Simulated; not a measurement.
# LaSb: the effect of functional

The system is LaSb.

```
La Sb
1.0
     0.00000    3.30864    3.30864
     3.30864    0.00000    3.30864
     3.30864    3.30864    0.00000
La Sb
1 1
Direct
  0.00000 0.00000 0.00000
  0.50000 0.50000 0.50000
```

The cell isn't the ideal one: volume scaled by 1.06.

Alike in all runs:

| Quantity | Value |
| --- | --- |
| Program | unnamed code |
| Task | single point |
| Potentials or basis | all-electron LAPW, scalar-relativistic |
| Cutoff | 155 eV (chosen from the basis error) |
| Basis error allowed | 0.001 eV/atom |
| k mesh | 7 × 7 × 7 |
| Occupations | fermi-dirac, width 0.05 eV |
| Spin | no spin polarisation |

Q: One run gave: pressure -1.3 GPa. Which functional did it use?
A. LDA
B. r2SCAN
C. PBEsol

A: B.

```csv
functional,pressure (GPa)
LDA,-4.9
PBEsol,-3.7
r2SCAN,-1.3
```

Wall times with 2 atoms in the input: LDA single point, 9 s; PBEsol single point, 9.2 s; r2SCAN single point, 13 s. They ran on 2 threads of AMD EPYC 7571. This isn't a like-for-like benchmark. The hosts were shared with other jobs. The program was a development build.
